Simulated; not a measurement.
**ZrAl3: do energies and stresses tell the same story?**

These are results of DFT PBE, scalar-relativistic, plane waves, PAW, not measurements.

Cutoff 420 eV; k points 10×10×10 on the computed 4-atom cell (Γ-centred); Gaussian smearing, width 0.10 eV; no spin polarisation.

Relaxed cell: Pm-3m, a = 4.105 Å, b = 4.105 Å, c = 4.105 Å, α = 90.00°, β = 90.00°, γ = 90.00°, 4 atoms in the primitive cell. This form isn't the usual stable structure of the compound.

Energies at zero smearing and pressures from the stress tensor, at volumes with shape and atoms relaxed:
```csv
V (Å³/atom),E − E(first) (meV/atom),P (GPa)
15.214,0.00,17.00
15.733,-46.26,11.72
16.251,-76.69,7.20
16.770,-93.52,3.31
17.289,-98.67,-0.03
17.807,-93.75,-2.90
18.326,-80.20,-5.35
19.017,-50.95,-8.05
```

Problem. Check P = −dE/dV between neighbouring volumes, and get the bulk modulus from the pressures alone.

Solution. With 1 eV/Å³ = 160.2 GPa:
```csv
middle V (Å³/atom),−ΔE/ΔV (GPa),mean P (GPa)
15.473,14.289,14.362
15.992,9.401,9.461
16.511,5.200,5.253
17.029,1.589,1.639
17.548,-1.518,-1.467
18.067,-4.188,-4.126
18.672,-6.776,-6.700
```

The two differ by 0.08 GPa at most. The mean of two end pressures misses the average over a step by about ΔV² P″/12, up to 0.07 GPa here; with that taken off 0.03 GPa remains. The stress is the derivative of the free energy, not of the energy at zero smearing, and with free energies 0.01 GPa remains. Around V = 17.289 Å³/atom, the two neighbours give B = −V ΔP/ΔV = 17.289 × 6.21 / 1.037 = 103.5 GPa, against B0 = 103.1 GPa from the Birch–Murnaghan fit of the energies.

Wall times with 4 atoms in the input, where recorded: PBE single point (8 runs), 1.4 to 21 s each; PBE cell relaxation, 6.1 s. They ran on one thread of AMD EPYC 9R45 (Zen 5). Launch command: `dft run input.yaml --threads 1 --pin off --max-ram 2560MiB --backend cpu --events-out ev --progress --plain --runs-dir out`. This isn't a like-for-like benchmark. The hosts were shared, and the program was a development build.
